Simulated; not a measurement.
Density of states of AsPRu (P2/m, a = 5.278 Å, b = 2.952 Å, c = 6.059 Å, α = 90.00°, β = 91.67°, γ = 90.00°), in states per eV and primitive cell, averaged over bins of 0.3 eV. All numbers below come from an electronic-structure code, DFT r2SCAN, scalar-relativistic, plane waves, PAW.

Settings: cutoff 500 eV, Γ-centred mesh 8×12×6 on the computed 6-atom cell, Gaussian smearing of 0.02 eV; no spin polarisation.

The cell is relaxed at this level. The states (both spins) are summed by tetrahedra on a 12×18×9 mesh at the self-consistent density. Energies are bin centres; the table starts no lower than −8 eV and ends at 6 eV, or lower where the solved bands end.

The gap is 0.32 eV at this level, with the zero inside it.

```csv
E − E_F (eV),total,Ru 4d,As 4p,P 3p,P 3s
-7.00,0.15,0.04,0.08,0.03,0.00
-6.70,1.09,0.25,0.37,0.38,0.01
-6.40,2.58,0.57,0.88,0.92,0.04
-6.10,3.22,0.85,1.03,1.08,0.05
-5.80,3.70,1.07,1.12,1.21,0.06
-5.50,3.68,1.14,1.07,1.17,0.06
-5.20,3.96,1.49,1.03,1.14,0.07
-4.90,3.50,1.47,0.87,0.90,0.08
-4.60,3.54,1.67,0.77,0.87,0.07
-4.30,4.14,1.90,0.96,1.01,0.07
-4.00,4.07,1.79,0.97,1.00,0.08
-3.70,4.77,2.22,1.06,1.17,0.08
-3.40,5.12,2.61,1.04,1.15,0.08
-3.10,4.22,2.14,0.86,0.91,0.08
-2.80,4.70,2.59,0.87,0.91,0.09
-2.50,5.25,3.22,0.86,0.86,0.08
-2.20,6.69,4.33,0.98,0.98,0.10
-1.90,7.95,5.47,1.09,0.96,0.10
-1.60,4.79,2.95,0.66,0.91,0.06
-1.30,5.31,2.98,0.92,1.11,0.05
-1.00,6.75,4.14,1.14,1.15,0.07
-0.70,3.88,1.99,1.17,0.53,0.03
-0.40,0.27,0.09,0.13,0.03,0.00
-0.10,0.00,0.00,0.00,0.00,0.00
0.20,0.14,0.08,0.02,0.04,0.00
0.50,0.75,0.42,0.09,0.20,0.02
0.80,2.66,1.52,0.39,0.57,0.07
1.10,3.42,1.94,0.60,0.65,0.08
1.40,2.15,0.99,0.49,0.49,0.05
1.70,1.11,0.33,0.29,0.35,0.05
2.00,1.29,0.40,0.29,0.37,0.10
2.30,2.14,0.77,0.40,0.51,0.19
2.60,3.97,1.46,0.78,0.94,0.29
2.90,5.82,2.09,1.28,1.39,0.37
3.20,3.29,0.87,0.87,0.99,0.15
3.50,3.37,0.76,0.84,1.13,0.16
3.80,3.29,0.69,0.93,1.05,0.14
4.10,3.16,0.55,0.96,1.06,0.12
4.40,2.70,0.39,1.00,0.83,0.08
4.70,2.50,0.37,0.94,0.79,0.06
5.00,3.19,0.50,1.02,1.12,0.06
5.30,3.10,0.49,1.07,1.02,0.04
5.60,3.02,0.48,1.29,0.72,0.03
```

The columns after the total are the main Löwdin projections on the occupied valence shells of the potentials; 4 others are left out. The rest of the total lies in those, in shells that are empty in the free atom, which aren't projected, and between the atoms.

Whether AsPRu exists in this form wasn't checked.

Cost: 1 run of about 6 core-minutes, on Arm Neoverse V2 (shared hosts).